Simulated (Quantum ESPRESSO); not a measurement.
# AlP (F-43m) in Quantum ESPRESSO: notebook, part 2 of 2

Quantum ESPRESSO 7.5.

## 3. Dielectric tensor, AM05

Contents of pw.in:

```
&CONTROL
  calculation = 'scf'
  prefix = 'pwscf'
  outdir = './tmp'
  pseudo_dir = './pseudo'
  tprnfor = .true.
  tstress = .true.
  disk_io = 'low'
/
&SYSTEM
  ibrav = 0
  nat = 2
  ntyp = 2
  ecutwfc = 45
  ecutrho = 360
  nbnd = 9
  input_dft = 'XC-000I-000I-120L-135L-000I-000I'
  occupations = 'smearing'
  smearing = 'fd'
  degauss = 0.00367493
/
&ELECTRONS
  conv_thr = 4d-10
  electron_maxstep = 120
  mixing_beta = 0.5
/
ATOMIC_SPECIES
P     30.9738 p_pbe_v1.5.uspp.F.UPF
Al    26.9815 al_pbe_v1.uspp.F.UPF
CELL_PARAMETERS angstrom
   0.0000000000    2.7255000000    2.7255000000
   2.7255000000    0.0000000000    2.7255000000
   2.7255000000    2.7255000000    0.0000000000
ATOMIC_POSITIONS angstrom
P      4.0882500000    4.0882500000    4.0882500000
Al     0.0000000000    0.0000000000    0.0000000000
K_POINTS automatic
8 8 8 1 1 1
```

Contents of scf2.in:

```
&CONTROL
  calculation = 'scf'
  prefix = 'pwscf'
  outdir = './tmp'
  pseudo_dir = './pseudo'
  tprnfor = .true.
  tstress = .true.
  disk_io = 'low'
/
&SYSTEM
  ibrav = 0
  nat = 2
  ntyp = 2
  ecutwfc = 45
  ecutrho = 360
  nbnd = 9
  input_dft = 'XC-000I-000I-120L-135L-000I-000I'
  occupations = 'fixed'
/
&ELECTRONS
  conv_thr = 1d-13
  electron_maxstep = 120
  mixing_beta = 0.5
  startingpot = 'file'
  startingwfc = 'file'
/
ATOMIC_SPECIES
P     30.9738 p_pbe_v1.5.uspp.F.UPF
Al    26.9815 al_pbe_v1.uspp.F.UPF
CELL_PARAMETERS angstrom
   0.0000000000    2.7255000000    2.7255000000
   2.7255000000    0.0000000000    2.7255000000
   2.7255000000    2.7255000000    0.0000000000
ATOMIC_POSITIONS angstrom
P      4.0882500000    4.0882500000    4.0882500000
Al     0.0000000000    0.0000000000    0.0000000000
K_POINTS automatic
8 8 8 1 1 1
```

Contents of ph.in:

```
dielectric of AlP
&INPUTPH
  prefix = 'pwscf'
  outdir = './tmp'
  tr2_ph = 1d-18
  fildyn = 'dyn'
  niter_ph = 90
  alpha_mix(1) = 0.7
  epsil = .true.
  trans = .false.
  zeu = .true.
/
0.0000000000 0.0000000000 0.0000000000
```

Potentials or basis: GBRV 1.5 PBE.

Command:

```
OMP_NUM_THREADS=1 pw.x -in pw.in > pw.out
OMP_NUM_THREADS=1 pw.x -in scf2.in > scf2.out
OMP_NUM_THREADS=1 ph.x -in ph.in > ph.out
```

pw.out:

```text
This program is part of the open-source Quantum ESPRESSO suite
     for quantum simulation of materials; please cite
         "P. Giannozzi et al., J. Phys.:Condens. Matter 21 395502 (2009);
         "P. Giannozzi et al., J. Phys.:Condens. Matter 29 465901 (2017);
         "P. Giannozzi et al., J. Chem. Phys. 152 154105 (2020);
     in publications or presentations arising from this work. More details at

     IMPORTANT: XC functional enforced from input :
     Exchange-correlation= XC-000I-000I-120L-135L-000I-000I
                           (   0   0 120 135   0   0   0)
     Any further DFT definition will be discarded
     Please, verify this is what you really want

     Message from routine setup:
     using ibrav=0 with symmetry is DISCOURAGED, use correct ibrav instead

     G-vector sticks info
     --------------------
     sticks:   dense  smooth     PW     G-vecs:    dense   smooth      PW
     Sum        1303     661    211                31283    11113    1989

     Using Slab Decomposition

     bravais-lattice index     =            0
     lattice parameter (alat)  =       7.2838  a.u.
     unit-cell volume          =     273.2531 (a.u.)^3
     number of atoms/cell      =            2
     number of atomic types    =            2
     number of electrons       =         8.00
     number of Kohn-Sham states=            9
     kinetic-energy cutoff     =      45.0000  Ry
     charge density cutoff     =     360.0000  Ry
     scf convergence threshold =      4.0E-10
     mixing beta               =       0.5000
     number of iterations used =            8  plain     mixing
     Exchange-correlation= XC-000I-000I-120L-135L-000I-000I
                           (   0   0 120 135   0   0   0)

     celldm(1)=   7.283834  celldm(2)=   0.000000  celldm(3)=   0.000000
     celldm(4)=   0.000000  celldm(5)=   0.000000  celldm(6)=   0.000000

     crystal axes: (cart. coord. in units of alat)
               a(1) = (   0.000000   0.707107   0.707107 )
               a(2) = (   0.707107   0.000000   0.707107 )
               a(3) = (   0.707107   0.707107   0.000000 )

     reciprocal axes: (cart. coord. in units 2 pi/alat)
               b(1) = ( -0.707107  0.707107  0.707107 )
               b(2) = (  0.707107 -0.707107  0.707107 )
               b(3) = (  0.707107  0.707107 -0.707107 )

     PseudoPot. # 1 for P  read from file:
     p_pbe_v1.5.uspp.F.UPF
     Pseudo is Ultrasoft + core correction, Zval =  5.0
     Generated by new atomic code, or converted to UPF format
     Using radial grid of  903 points,  6 beta functions with:
                l(1) =   0
                l(2) =   0
                l(3) =   1
                l(4) =   1
                l(5) =   2
                l(6) =   2
     Q(r) pseudized with  8 coefficients,  rinner =    1.300   1.300   1.300
                                                       1.300   1.300

     PseudoPot. # 2 for Al read from file:
     al_pbe_v1.uspp.F.UPF
     Pseudo is Ultrasoft + core correction, Zval =  3.0
     Generated by new atomic code, or converted to UPF format
     Using radial grid of  893 points,  3 beta functions with:
                l(1) =   0
                l(2) =   1
                l(3) =   2
     Q(r) pseudized with  8 coefficients,  rinner =    0.900   0.900   0.900
                                                       0.900   0.900

     atomic species   valence    mass     pseudopotential
     P                 5.00    30.97380     P ( 1.00)
     Al                3.00    26.98150     Al( 1.00)

     24 Sym. Ops. (no inversion) found

   Cartesian axes

     site n.     atom                  positions (alat units)
         1        P      tau(   1) = (   1.0606602   1.0606602   1.0606602  )
         2        Al     tau(   2) = (   0.0000000   0.0000000   0.0000000  )

     number of k points=    60  Fermi-Dirac smearing, width (Ry)=  0.0037
                       cart. coord. in units 2pi/alat
        k(    1) = (   0.0441942   0.0441942   0.0441942), wk =   0.0078125
        k(    2) = (   0.1325825   0.1325825  -0.0441942), wk =   0.0234375
        k(    3) = (   0.2209709   0.2209709  -0.1325825), wk =   0.0234375
        k(    4) = (   0.3093592   0.3093592  -0.2209709), wk =   0.0234375
        k(    5) = (  -0.3093592  -0.3093592   0.3977476), wk =   0.0234375
        k(    6) = (  -0.2209709  -0.2209709   0.3093592), wk =   0.0234375
[... 52 lines left out ...]
        k(   59) = (   0.3093592   0.3093592   0.3093592), wk =   0.0078125
        k(   60) = (  -0.3093592  -0.3093592   0.9280777), wk =   0.0234375

     Dense  grid:    31283 G-vectors     FFT dimensions: (  45,  45,  45)

     Smooth grid:    11113 G-vectors     FFT dimensions: (  32,  32,  32)

     WARNING: libxc functional with ID  120 depends
      on external parameters: check the user_guide of
      QE if you need to modify them or to check their
      default values.

     WARNING: libxc functional with ID  135 depends
      on external parameters: check the user_guide of
      QE if you need to modify them or to check their
      default values.

     Initial potential from superposition of free atoms

     starting charge       7.9974, renormalised to       8.0000
     Starting wfcs are    8 randomized atomic wfcs +    1 random wfcs

     Self-consistent Calculation

     iteration #  1     ecut=    45.00 Ry     beta= 0.50
     Davidson diagonalization with overlap
     ethr =  1.00E-02,  avg # of iterations =  6.0

     total energy              =     -22.11534682 Ry
     estimated scf accuracy    <       0.08461767 Ry

     iteration #  2     ecut=    45.00 Ry     beta= 0.50
     Davidson diagonalization with overlap
     ethr =  1.06E-03,  avg # of iterations =  1.4

     total energy              =     -22.12639787 Ry
     estimated scf accuracy    <       0.00675130 Ry

     iteration #  3     ecut=    45.00 Ry     beta= 0.50
     Davidson diagonalization with overlap
     ethr =  8.44E-05,  avg # of iterations =  3.6
[... 29 lines left out ...]
     total energy              =     -22.12660929 Ry
     estimated scf accuracy    <          8.3E-09 Ry

     iteration #  8     ecut=    45.00 Ry     beta= 0.50
     Davidson diagonalization with overlap
     ethr =  1.04E-10,  avg # of iterations =  3.4

     total energy              =     -22.12660929 Ry
     estimated scf accuracy    <          4.5E-10 Ry

     iteration #  9     ecut=    45.00 Ry     beta= 0.50
     Davidson diagonalization with overlap
     ethr =  5.66E-12,  avg # of iterations =  2.3

     End of self-consistent calculation

          k = 0.0442 0.0442 0.0442 (  1396 PWs)   bands (ev):

    -6.4800   4.6819   5.0298   5.0298   8.5528   9.6139   9.6313   9.6313
    13.6552

          k = 0.1326 0.1326-0.0442 (  1397 PWs)   bands (ev):

    -6.2494   3.4288   4.5340   4.9717   8.9134   9.7803   9.8277  10.6368
    12.8156

          k = 0.2210 0.2210-0.1326 (  1388 PWs)   bands (ev):

    -5.7156   1.5342   4.1628   4.6791   8.4969  10.0867  10.2026  11.9953
    12.9049

          k = 0.3094 0.3094-0.2210 (  1406 PWs)   bands (ev):

    -5.0583  -0.0045   3.9865   4.3804   8.1642   9.8871   9.9618  13.2107
    14.4392
[... 103 lines left out ...]
    -4.4840  -0.1388   2.2354   3.6635   8.4331  10.2806  11.7953  12.7295
    14.0745

          k = 0.2210-0.3094 0.3977 (  1400 PWs)   bands (ev):

    -4.8309  -0.2626   3.5830   4.1382   8.4638   9.5596  10.3501  13.2097
    14.8130

          k =-0.6629 0.0442 0.0442 (  1387 PWs)   bands (ev):

    -4.1751  -0.2382   2.7526   2.9536   6.7118   7.6448  15.4452  15.4926
    16.5278

          k =-0.5745 0.1326-0.0442 (  1387 PWs)   bands (ev):

    -4.4344   0.1728   2.5317   2.9985   7.3696   8.4564  13.0689  14.4153
    15.9257

          k =-0.4861 0.2210-0.1326 (  1394 PWs)   bands (ev):

    -4.7027   0.2127   2.6129   3.5264   8.1997  10.2956  11.1300  12.1786
    15.4346

          k =-0.4861 0.0442 0.0442 (  1395 PWs)   bands (ev):

    -4.9206   0.8382   3.1335   3.2745   7.2584   8.2289  13.2757  13.4360
    15.1970

          k =-0.3977 0.1326-0.0442 (  1393 PWs)   bands (ev):

    -5.3000   1.3420   3.2118   3.7302   8.1806   9.3345  11.2313  12.2953
    14.2119

          k =-0.3094 0.0442 0.0442 (  1377 PWs)   bands (ev):

    -5.8029   2.4491   3.9518   3.9625   8.2437   9.5171  11.2784  11.5343
    12.8325

          k = 0.1326 0.1326 0.1326 (  1387 PWs)   bands (ev):

    -6.1380   2.8294   4.7694   4.7694   8.5530  10.0537  10.0537  11.0011
    13.1519

          k = 0.2210 0.2210 0.0442 (  1377 PWs)   bands (ev):

    -5.8130   2.0794   3.6652   4.7901   9.1595  10.0571  10.1929  11.2773
    12.3083
[... 118 lines left out ...]
    -4.4131  -0.0976   2.0656   3.5869   7.8948  10.9465  11.9058  12.1777
    15.0708

          k = 0.3094 0.3094 0.3094 (  1401 PWs)   bands (ev):

    -4.9209  -0.3566   4.3089   4.3089   7.8443   9.8456   9.8456  13.2584
    15.7229

          k =-0.3094-0.3094 0.9281 (  1396 PWs)   bands (ev):

    -4.7101  -0.3962   3.3370   4.1044   8.4631   9.7017  10.3470  13.5153
    15.3636

     the Fermi energy is     5.8708 ev

!    total energy              =     -22.12660929 Ry
     estimated scf accuracy    <          1.8E-11 Ry
     smearing contrib. (-TS)   =      -0.00000000 Ry
     internal energy E=F+TS    =     -22.12660929 Ry

     The total energy is F=E-TS. E is the sum of the following terms:
     one-electron contribution =       3.57360900 Ry
     hartree contribution      =       1.82039971 Ry
     xc contribution           =     -10.05190748 Ry
     ewald contribution        =     -17.46871052 Ry

     convergence has been achieved in   9 iterations

     Forces acting on atoms (cartesian axes, Ry/au):

     atom    1 type  1   force =    -0.00000000    0.00000000    0.00000000
     atom    2 type  2   force =    -0.00000000    0.00000000    0.00000000

     Total force =     0.000000     Total SCF correction =     0.000000

     Computing stress (Cartesian axis) and pressure

          total   stress  (Ry/bohr**3)                   (kbar)     P=       12.10
   0.00008224   0.00000000  -0.00000000           12.10        0.00       -0.00
   0.00000000   0.00008224  -0.00000000            0.00       12.10       -0.00
  -0.00000000  -0.00000000   0.00008224           -0.00       -0.00       12.10

=------------------------------------------------------------------------------=
   JOB DONE.
=------------------------------------------------------------------------------=
```

Run time: 70 s. Hardware: 1 thread of Intel Xeon 6975P-C (Granite Rapids), shared host; peak memory 0.17 GiB.

Results:

| Item | Value |
| --- | --- |
| Free energy | -301.0479 eV |
| Pressure | 1.2 GPa |
| Electronic dielectric tensor (diagonal) | 8.29 |
| Born charges (mean of the diagonal) | P -2.22; Al +2.22 e |

Levels at points of the mesh, in eV from the valence-band top:
```tsv
k point	band 2	band 3	band 4	band 5	band 6	band 7
(0.06, 0.06, 0.06)	-0.35	0.00	0.00	3.52	4.58	4.60
```

Electronic dielectric tensor:
```
8.29 0.00 0.00
0.00 8.29 0.00
0.00 0.00 8.29
```

Born effective charge tensors (e):
atom 1, P
```
-2.22  0.00  0.00
 0.00 -2.22  0.00
 0.00  0.00 -2.22
```
atom 2, Al
```
2.22 0.00 0.00
0.00 2.22 0.00
0.00 0.00 2.22
```

Caveat: the potentials were made for another functional, which shifts forces and pressure.

## 4. Comparison with measurements

Step 2. A measured high-frequency dielectric constant of AlP is 7.56 (a printed reference work, textbook); the calculated 7.79 misses it by +3.0 %.

Step 3. A measured high-frequency dielectric constant of AlP is 7.56 (a printed reference work, textbook); the calculated 8.29 misses it by +9.7 %.
